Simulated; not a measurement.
## Calculated with an electronic-structure code: Tl2Pd, vacancy hop by nudged elastic band

The command:

```bash
dft run input.yaml --threads 4 --pin off --max-ram 8192MiB --backend cpu --events-out ev --progress --plain --runs-dir out
```

The input file (plane waves):

```yaml
crystal:
  lattice:
    - [-6.76268498, 6.76268498, 5.79140544]
    - [6.76268498, -6.76268498, 5.79140544]
    - [3.38134249, 3.38134249, -2.89570272]
  atoms:
    - { symbol: Pd, position: [0.12420593, 0.1268813, 0.00213096] }
    - { symbol: Pd, position: [0.37323824, 0.37376181, -0.00141066] }
    - { symbol: Tl, position: [0.33183672, 0.08167475, 0.83428833] }
    - { symbol: Tl, position: [0.08191202, 0.16263134, 0.50101495] }
    - { symbol: Tl, position: [0.16787855, 0.41901576, 0.16505084] }
    - { symbol: Tl, position: [0.41979284, 0.33479801, 0.50080948] }
    - { symbol: Pd, position: [0.12391781, 0.62392638, -0.00148318] }
    - { symbol: Pd, position: [0.38045985, 0.87780341, 0.00214496] }
    - { symbol: Tl, position: [0.33496639, 0.58323974, 0.83372895] }
    - { symbol: Tl, position: [0.0821155, 0.66484236, 0.49657078] }
    - { symbol: Tl, position: [0.16748438, 0.91809289, 0.16728022] }
    - { symbol: Tl, position: [0.41806771, 0.8345105, 0.49966137] }
    - { symbol: Pd, position: [0.62287412, 0.12421905, -0.00056341] }
    - { symbol: Pd, position: [0.87239936, 0.37360674, -0.00681021] }
    - { symbol: Tl, position: [0.8357707, 0.08656177, 0.83653132] }
    - { symbol: Tl, position: [0.58165208, 0.16597767, 0.49711629] }
    - { symbol: Tl, position: [0.92039818, 0.33481084, 0.50087221] }
    - { symbol: Pd, position: [0.62308446, 0.62297857, -0.00336685] }
    - { symbol: Pd, position: [0.87910191, 0.87604415, 0.0044747] }
    - { symbol: Tl, position: [0.83461192, 0.58452397, 0.82986837] }
    - { symbol: Tl, position: [0.5818982, 0.6647464, 0.49099855] }
    - { symbol: Tl, position: [0.66633574, 0.91477347, 0.17016584] }
    - { symbol: Tl, position: [0.91773645, 0.83536508, 0.50535055] }
kpoints:
  mp_grid: { grid: [2, 2, 3] }
magnetization:
  spin_polarized: false
scf:
  occupations: { method: fermi_dirac, width: 0.05 }
hamiltonian:
  pseudopotentials: { kind: paw }
  xc: pbe
basis:
  ecutwfc: 420
neb:
  images: 3
  relax_end_points: true
  climbing: true
  f_tol: 0.05
  max_iterations: 40
  order_check: false
  final_atoms:
    - { symbol: Pd, position: [0.12420593, 0.1268813, 0.00213096] }
    - { symbol: Pd, position: [0.37323824, 0.37376181, -0.00141066] }
    - { symbol: Tl, position: [0.33183672, 0.08167475, 0.83428833] }
    - { symbol: Tl, position: [0.08191202, 0.16263134, 0.50101495] }
    - { symbol: Tl, position: [0.16787855, 0.41901576, 0.16505084] }
    - { symbol: Tl, position: [0.41979284, 0.33479801, 0.50080948] }
    - { symbol: Pd, position: [0.12391781, 0.62392638, -0.00148318] }
    - { symbol: Pd, position: [0.38045985, 0.87780341, 0.00214496] }
    - { symbol: Tl, position: [0.33496639, 0.58323974, 0.83372895] }
    - { symbol: Tl, position: [0.0821155, 0.66484236, 0.49657078] }
    - { symbol: Tl, position: [0.16748438, 0.91809289, 0.16728022] }
    - { symbol: Tl, position: [0.41806771, 0.8345105, 0.49966137] }
    - { symbol: Pd, position: [0.62287412, 0.12421905, -0.00056341] }
    - { symbol: Pd, position: [0.87239936, 0.37360674, -0.00681021] }
    - { symbol: Tl, position: [0.8357707, 0.08656177, 0.83653132] }
    - { symbol: Tl, position: [0.66819625, 0.41732442, 1.16331404] }
    - { symbol: Tl, position: [0.92039818, 0.33481084, 0.50087221] }
    - { symbol: Pd, position: [0.62308446, 0.62297857, -0.00336685] }
    - { symbol: Pd, position: [0.87910191, 0.87604415, 0.0044747] }
    - { symbol: Tl, position: [0.83461192, 0.58452397, 0.82986837] }
    - { symbol: Tl, position: [0.5818982, 0.6647464, 0.49099855] }
    - { symbol: Tl, position: [0.66633574, 0.91477347, 0.17016584] }
    - { symbol: Tl, position: [0.91773645, 0.83536508, 0.50535055] }
```

Origin of the cell: a database entry, scaled a little.

The cell is 2×2×1 cells of Tl2Pd with one Tl taken out; atom 16 (Tl) hops into the empty site, 3.55 Å away before the end points are relaxed. All atoms were shaken by about 0.02 Å first.

Output (shortened):

```
SCF iter   1: F=—  HF=-227447.369739 eV  Δρ=3.56e-3  dr2=1.06e-1  defer=69
SCF iter   2: F=—  HF=-227447.380425 eV  Δρ=3.81e-3  dr2=1.03e-1  defer=169
SCF iter   3: F=—  HF=-227447.363331 eV  Δρ=8.74e-4  dr2=4.65e-3  defer=169
[… 2 lines left out …]
SCF iter   6: F=—  HF=-227447.363445 eV  Δρ=1.46e-5  dr2=1.13e-6  defer=169
SCF iter   7: F=—  HF=-227447.363445 eV  Δρ=6.08e-6  dr2=2.29e-7  defer=169
SCF iter   8: F=-227447.363445 eV  HF=-227447.363445 eV  Δρ=1.54e-6  dr2=1.24e-8
NEB iter   1: max|band force component| = 5.167e0 eV/Å  barrier→ = 2.4948 eV  barrier← = 2.5845 eV  Δτ_max = 0.2000 Å  (45 SCF iters)
NEB iter   2: max|band force component| = 9.208e-1 eV/Å  barrier→ = 1.0364 eV  barrier← = 1.1261 eV  Δτ_max = 0.1373 Å  (26 SCF iters)
NEB iter   3: max|band force component| = 4.983e-1 eV/Å  barrier→ = 0.8647 eV  barrier← = 0.9544 eV  CI = image 2  Δτ_max = 0.0939 Å  (24 SCF iters)
NEB iter   4: max|band force component| = 1.385e-1 eV/Å  barrier→ = 0.8079 eV  barrier← = 0.8976 eV  CI = image 2  Δτ_max = 0.0507 Å  (24 SCF iters)
NEB iter   5: max|band force component| = 5.601e-2 eV/Å  barrier→ = 0.7954 eV  barrier← = 0.8851 eV  CI = image 2  Δτ_max = 0.0413 Å  (21 SCF iters)
NEB iter   6: max|band force component| = 2.925e-2 eV/Å  barrier→ = 0.7908 eV  barrier← = 0.8806 eV  CI = image 2  Δτ_max = 0.0000 Å  (21 SCF iters)
--- NEB band (5 images, 6 band iterations, 161 SCF iterations, 71 more in tests of the images' electronic states and relaxations of end points) ---
  forward barrier  = 0.790842 eV
  backward barrier = 0.880578 eV
  lagrangian_above_aufbau_ev (what the smearing adds, to first order; not taken off the barriers): saddle image -0.029410 eV, end points -0.029577 and -0.033968 eV
  climbing image's point = of an order that was not read
  energies are F+E_penalty+E_count in eV, relative to image 0
  image     s (Å)  Δ vs image 0  max|band force component| (eV/Å)
      0    0.0000      0.000000                                 —
      1    0.9918      0.364696                          9.671e-3
  *   2    1.9835      0.790842                          2.925e-2
      3    3.0108      0.303058                          1.250e-2
      4    4.0380     -0.089736                                 —
```

The converged band:

```
image  path over all atoms (Å)  ΔF (eV)   Tl x     y  z (Å)
    0                     0.00    0.000  -1.07  4.51   2.90
    1                     0.99    0.365  -0.35  4.67   2.91
    2                     1.98    0.791   0.57  4.87   2.94
    3                     3.01    0.303   1.51  5.21   2.94
    4                     4.04   -0.090   2.20  5.64   2.90
```

Highest image (2), forces in eV/Å:

```xyz
23
Lattice="-6.763 6.763 5.791 6.763 -6.763 5.791 3.381 3.381 -2.896" Properties=species:S:1:pos:R:3:forces:R:3 pbc="T T T" image=2
Pd   -0.081   -0.144    1.420    0.001    0.004   -0.003
Pd   -0.205   -0.105    4.424    0.014   -0.001   -0.009
Tl    1.228    4.698   -0.079   -0.001   -0.006    0.000
Tl    2.241    1.022    0.023   -0.004   -0.005    0.002
Tl    2.172   -1.096    3.018   -0.010    0.016    0.005
Tl    1.014    2.004    2.990   -0.004    0.004    0.004
Pd    3.448   -3.319    4.325    0.011   -0.006   -0.004
Pd    3.349   -3.353    7.183    0.003    0.002   -0.010
Tl    4.436    1.039    2.897   -0.002    0.005    0.007
Tl    5.707   -2.210    2.869   -0.003   -0.006    0.011
Tl    5.785   -4.357    5.875   -0.010    0.005   -0.004
Tl    4.594   -1.128    5.930   -0.005    0.002    0.002
Pd   -3.339    3.606    4.219    0.011   -0.029   -0.005
Pd   -3.333    3.763    7.235   -0.006   -0.002   -0.021
Tl   -2.250    7.845    2.833   -0.007    0.001    0.000
Tl    0.574    4.868    2.937   -0.012    0.026    0.012
Tl   -2.025    5.621    5.556    0.006    0.006    0.005
Pd   -0.098   -0.066    7.274    0.006    0.003    0.003
Pd   -0.018   -0.046   10.153    0.012    0.009   -0.002
Tl    1.157    4.523    5.947    0.004   -0.015    0.011
Tl    2.147    1.054    5.837   -0.002   -0.005   -0.010
Tl    2.259   -1.071    8.616    0.003   -0.003    0.000
Tl    1.022    2.236    8.650   -0.007   -0.004    0.007
```

Barrier of this path: 0.79 eV forwards, 0.88 eV backwards, after 6 band iterations.

Caveats: no moments, though an odd count or open d shells may carry them; no spin-orbit coupling, though heavy elements are present; the k mesh is coarse if the cell is a metal; a small cell with a neutral vacancy and no spin, whose shape can make like sites unlike; the cell is held at a rescaled volume, and strain moves barriers; the hop was drawn among near neighbours and need not be the easiest path; few images and a loose tolerance, and neither the top nor the ends were tested for their order.

Time: 8.8 min on 4 threads of Intel(R) Xeon(R) Platinum 8375C CPU @ 2.90GHz (Ice Lake), with other jobs on the host, peak memory 4.2 GiB, from the program's own first density.
